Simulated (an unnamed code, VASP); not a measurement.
# NaTlO (P6_3mc) in two plane-wave programs, part 2 of 2

Aim: how closely do two programs agree when they are given the same cell, functional and k mesh? The cell is taken from a series of runs on this material, whose earlier steps may have relaxed, scaled, displaced or heated it; both programs get it as it stands.

VASP 6.6.1 and the unnamed code.

So far: The starting structure; VASP: relaxation of cell and atoms, LDA.

## Step 3: unnamed code: relaxation of cell and atoms, LDA

Level of this step: the unnamed code beside VASP: Kohn-Sham DFT, plane waves, LDA (unnamed code).

The unnamed code runs on its default PAW (the set named soft_2) files.

The same cell, functional (in two slightly different forms), mesh and smearing now go to the unnamed code.

Input file input.yaml:

```yaml
crystal:
  lattice:
    - [3.4843866, 0.0, 0.0]
    - [-1.7421933, 3.0175673, 0.0]
    - [0.0, 0.0, 11.3945916]
  atoms:
    - { symbol: Na, position: [0.66666667, 0.33333333, 0.89388529] }
    - { symbol: Na, position: [0.33333333, 0.66666667, 0.39388529] }
    - { symbol: Tl, position: [0.33333333, 0.66666667, 0.11571903] }
    - { symbol: Tl, position: [0.66666667, 0.33333333, 0.61571903] }
    - { symbol: O, position: [0.0, 0.0, 0.99039568] }
    - { symbol: O, position: [0.0, 0.0, 0.49039568] }
basis:
  ecutwfc: 420
  xc_grid: 2
hamiltonian:
  xc: lda
kpoints:
  mp_grid: { grid: [9, 9, 3] }
scf:
  occupations: { method: fermi_dirac, width: 0.01 }
  max_iter: 150
output:
  forces: true
  stress: true
relax:
  f_tol: 0.01
  max_steps: 60
  cell: {}
checkpoint:
  write: "../lda.run"
  compress: false
  write_wavefunctions: false
  write_every: 100000
```

On the command line:

```console
$ dft run input.yaml --threads 1 --pin off --max-ram 2355MiB --backend cpu --events-out ev --progress --plain --runs-dir out
```

Numbers of over 12 decimals in the logs are rounded to 6 here.

The log of the run:

```text
Engine: dft, x86_64-unknown-linux-gnu
Pseudopotentials: kind: paw
Pseudopotential: Na, paw, valence charge 9, recommended cutoff 420 eV (normal), Na.paw
Pseudopotential: Tl, paw, valence charge 13, recommended cutoff 420 eV (normal), Tl.paw
Pseudopotential: O, paw, valence charge 6, recommended cutoff 420 eV (normal), O.paw
Functional definition: SPW92
  exchange = slater_x
  correlation = pw_c
Crystal: 6 atoms, lattice volume = 119.807 Å³
Basis set: ecut = 420 eV, 2325 PW (Γ), exchange–correlation on 48×48×160 points (8 copies of the dense FFT grid, shifted against one another)
Bands: 34, of which v1, the nominal top of the filled ones, is band 28 counted from 1 (27 counted from 0)
Symmetry: 12 space group operations
Space group: P63mc (ITA 186), of the structure as read, at distance tolerance 4.9e-5 Å
k-points: 24 of 243 (time reversal used)
Non-local potential: Na, projectors of the file, l = 0: 3, l = 1: 2, l = 2: 1
Non-local potential: Tl, projectors of the file, l = 0: 2, l = 1: 2, l = 2: 2, l = 3: 1
Non-local potential: O, projectors of the file, l = 0: 2, l = 1: 2, l = 2: 1
PAW form: soft (Blöchl's): semilocal exchange-correlation on the pseudo side does not see the compensation charge
PAW frozen core: Na, regenerated for the run's functional, and the local potential with it (the file was generated under x = pbe(κ = 0.804, μ = 0.219515), c = pbe(β = 0.066725))
PAW frozen core: Tl, regenerated for the run's functional, and the local potential with it (the file was generated under x = pbe(κ = 0.804, μ = 0.219515), c = pbe(β = 0.066725))
PAW frozen core: O, regenerated for the run's functional, and the local potential with it (the file was generated under x = pbe(κ = 0.804, μ = 0.219515), c = pbe(β = 0.066725))
PAW one-centre angular grid: Na, 110 points (default); XC on 64 Gauss nodes
PAW one-centre angular grid: Tl, 590 points (default); XC on 64 Gauss nodes
PAW one-centre angular grid: O, 110 points (default); XC on 64 Gauss nodes
Initial density: superposition of atomic densities (neutral atoms: chi_scale 0, normalization atom), corrected by the library's trained network
Initial wavefunctions: pseudopotential atomic-orbital guess
Functional: x = slater, c = lda
SCF iter   1: F=—  HF=-26337.634738 eV  |F-HF|=—  |Δ(HF+E_count)|=         —  Δρ=1.28e-2  dr2=1.74e-1  ethr=1.77e-3  ⟨swp⟩=6.5  Hψ=3556  notcnv=0
preconditioner: auto → Resta (q_TF=auto, 2.403 Å⁻¹)  ε∞=3.5  [insulator: Δε(μ)=0.874 eV  Ē_g=15.581 eV  σ=0.010 eV  W_gap=1.00  n_scr=38 (ndim 8)  ℏωp=24.5 eV  f_vac=0.128  D(μ)=0.00/eV (n_scr^D=0)  ε∞_Penn≈3.5]
SCF iter   2: F=—  HF=-26337.602514 eV  |F-HF|=—  |Δ(HF+E_count)|=   3.22e-2  Δρ=7.32e-3  dr2=6.52e-2  ethr=3.11e-4  ⟨swp⟩=2.0  Hψ=1593  notcnv=0  defer=40
SCF iter   3: F=—  HF=-26337.590795 eV  |F-HF|=—  |Δ(HF+E_count)|=   1.17e-2  Δρ=1.97e-3  dr2=4.58e-3  ethr=1.16e-4  ⟨swp⟩=2.1  Hψ=1081  notcnv=0  defer=40
SCF iter   4: F=—  HF=-26337.589558 eV  |F-HF|=—  |Δ(HF+E_count)|=   1.24e-3  Δρ=5.26e-4  dr2=4.91e-4  ethr=8.19e-6  ⟨swp⟩=3.0  Hψ=1552  notcnv=0  defer=40
SCF iter   5: F=—  HF=-26337.589474 eV  |F-HF|=—  |Δ(HF+E_count)|=   8.39e-5  Δρ=9.60e-5  dr2=2.56e-5  ethr=8.78e-7  ⟨swp⟩=2.5  Hψ=1330  notcnv=0  defer=40
SCF iter   6: F=—  HF=-26337.589473 eV  |F-HF|=—  |Δ(HF+E_count)|=   1.13e-6  Δρ=3.18e-5  dr2=1.65e-6  ethr=4.57e-8  ⟨swp⟩=2.1  Hψ=1091  notcnv=0  defer=40
SCF iter   7: F=-26337.589474 eV  HF=-26337.589474 eV  |F-HF|=2.17e-8  |Δ(HF+E_count)|=   4.82e-7  Δρ=6.31e-6  dr2=6.61e-8  ethr=1.79e-10  ⟨swp⟩=3.0  Hψ=3099  notcnv=0
SCF 1 converged in 7 iterations: F = -26337.589474 eV  dr2 = 6.61e-8
  greatest PAW one-centre occupation: 0.999 electrons in one spin orbital (limit 2), on the Na atom at site 1 (counted from 0), in its partial waves of l = 0
relax step   1: F+E_penalty+E_count = -26337.58947370 eV  Δ(F+E_penalty+E_count) = +0.000e0 eV  max|allowed force component| = 3.080e-1 eV/Å  Δτ_max = 0.0000 Å  P = -2.855 GPa  Ω = 119.807 Å³  (7 SCF iters, dr2 threshold 1.00e-7 eV, accepted)
[...]
relax step   5: F+E_penalty+E_count = -26337.66654082 eV  Δ(F+E_penalty+E_count) = -2.030e-4 eV  max|allowed force component| = 3.156e-3 eV/Å  Δτ_max = 0.0036 Å  P = +0.025 GPa  Ω = 112.482 Å³  energy of the carried Pulay correction = +1.332e-2 eV  (5 SCF iters, dr2 threshold 8.50e-8 eV, accepted)
[...]
relax step   6: F+E_penalty+E_count = -26337.65631717 eV  Δ(F+E_penalty+E_count) = +1.022e-2 eV  max|allowed force component| = 2.809e-3 eV/Å  Δτ_max = 0.0000 Å  P = -0.115 GPa  Ω = 112.482 Å³  stress off target by 1.27e-1 GPa  SCF on the basis re-selected at this cell (its energy is not comparable with the rows above)  (6 SCF iters)
[...]
relax step   7: F+E_penalty+E_count = -26337.65718151 eV  Δ(F+E_penalty+E_count) = -8.643e-4 eV  max|allowed force component| = 1.871e-3 eV/Å  Δτ_max = 0.0022 Å  P = +0.012 GPa  Ω = 112.100 Å³  energy of the carried Pulay correction = +7.210e-4 eV  (5 SCF iters, dr2 threshold 4.06e-8 eV, accepted)
[...]
relax step   8: F+E_penalty+E_count = -26337.65665325 eV  Δ(F+E_penalty+E_count) = +5.283e-4 eV  max|allowed force component| = 1.859e-3 eV/Å  Δτ_max = 0.0000 Å  P = +0.007 GPa  Ω = 112.100 Å³  stress off target by 8.79e-3 GPa  SCF on the basis re-selected at this cell (its energy is not comparable with the rows above)  (5 SCF iters)
basis re-selected at this cell: Δ(F+E_penalty+E_count) = +5.283e-4 eV, ΔP = -0.005 GPa vs the last step (what re-selecting the basis moved, of the pressure what is left beyond the Pulay correction that the steps carried, after the strain that the cell walked since its last selection, with what the two solves' SCF thresholds leave and, on support functions, any second-order correction that the steps lacked; it is no m [...]
SCF converged after 5 iterations
Free energy (F): -26337.656653 eV
Harris-Foulkes:  -26337.656653 eV  (|F-HF|=2.91e-11)
Internal energy: -26337.656653 eV  (E = F + TS)
E sigma→0 (E₀):  -26337.656653 eV
Fermi energy:    6.509786 eV
--- Per-component energies (eV) ---
  E_band       = -424.138402
  E_kinetic    = 1259.497035
  E_local      = -5403.267346  (includes V_loc(G=0)·N_el)
  E_nonlocal   = 977.540069
  E_hartree    = 2010.384886
  E_xc         = -680.185255
  E_vxc        = -573.343208  (∫ρ·V_xc dr)
  E_paw        = -20520.501097  (= ΣΔE_a)
  E_vpaw       = -705.339495  (= ΣTr[D̂ρ^β])
  E_aug_tail   = 0.004790  (compensation charges beyond the density's cutoff)
  E_ewald      = -3981.322237
  E_core_change = 0.192501  (= ΣΔE_core)
  E_smearing   = -0.000000  (= −TS)
  E_closure    = 0.000000  (closes the sum)
  Σ components = -26337.656653   (vs F -26337.656653, Δ=0.00e0)
--- Forces (eV/Å), atoms counted from 1 ---
  atom   1  Na     0.00000000     0.00000000    -0.00185940
  atom   2  Na     0.00000000    -0.00000000    -0.00185940
  atom   3  Tl     0.00000000     0.00000000     0.00169574
  atom   4  Tl     0.00000000    -0.00000000     0.00169574
  atom   5  O      0.00000000    -0.00000000     0.00016226
  atom   6  O      0.00000000     0.00000000     0.00016226
  max |Σ_I F_I| component: 2.79e-6 eV/Å
--- Stress (GPa, compression-positive) ---
        0.005950       0.000000      -0.000000
       -0.000000       0.005950       0.000000
       -0.000000       0.000000       0.008792
  P = ⅓ Tr σ = 0.0069 GPa (0.069 kbar)
--- Relaxed structure (6 steps of the walk, 6 accepted, 2 SCFs on fresh bases) ---
  F+E_penalty+E_count = -26337.65665325 eV   max|allowed force component| = 1.859e-3 eV/Å   (the final SCF, on the basis selected at the relaxed cell)
  cell:  # Å, volume = 112.0996 Å³
    - [3.403075, 0.0, 0]
    - [-1.701537, 2.947149, -2.3685703082968915e-18]
    - [0, -8.943923565298455e-18, 11.177139]
  atoms:
    - { symbol: Na, position: [0.666667, 0.333333, 0.892132] }
    - { symbol: Na, position: [0.333333, 0.666667, 0.392132] }
    - { symbol: Tl, position: [0.333333, 0.666667, 0.116922] }
    - { symbol: Tl, position: [0.666667, 0.333333, 0.616922] }
    - { symbol: O, position: [0, 0, 0.990946] }
    - { symbol: O, position: [0, 0, 0.490946] }
```

Run time: 19 s. Hardware: 1 thread of AMD EPYC 9R45 (Zen 5), shared host; peak memory 0.41 GiB.

The column dr2 measures how far the density is from self-consistency, as an energy; F and HF (Harris–Foulkes) agree once it is small.

## Step 4: Side by side

Known differences besides the potentials themselves: the two LDA forms differ slightly; the data sets hold 56 valence electrons in the unnamed code (on its default PAW (the set named soft_2) files) and 52 in VASP; the cutoff is 420 eV in the unnamed code and 600 eV in VASP; VASP's log shows a relativistic correction to its local exchange, the unnamed code's none; the unnamed code adds a Pulay correction to the stress that steers its cell, VASP none. Total energies have different zeros and are not compared.

Both answers:

| quantity | unnamed code | VASP | difference |
| --- | --- | --- | --- |
| volume (Å³) | 112.10 | 112.16 | -0.05 % |
| edge a after relaxation, in the typed setting (Å) | 3.403 | 3.403 | +0.01 % |
| edge c after relaxation, in the typed setting (Å) | 11.177 | 11.185 | -0.08 % |

## Step 5: Outcome

- difference in edge c after relaxation, in the typed setting (relaxation of cell and atoms, LDA): -0.075 %

In words: The difference in edge c after relaxation, in the typed setting is -0.075 % (relaxation of cell and atoms, LDA), within the 1.2 % picked in this series as the mark of a large difference, as far as the stopping tolerances let one tell. The data sets hold unlike numbers of valence electrons (56 in the unnamed code and 52 in VASP), so part of the differences may come from the potentials. How closely two codes agree says nothing of how well the functional describes the real material.

[Lines on the potential files, build, host, timing and source positions are cut from VASP's logs without a mark.]

[Logs are printed without paths, hosts, clocks, repeated set-up lines and the standing remarks that a program may print on its own settings, such as how far it seeks lower states.]

[Hosts, paths, dates, database ids (printed as entryN), source tags and the programs' standing remarks are cut or masked in the printed files.]

[VASP runs that did not converge can be left out without a line of their own.]
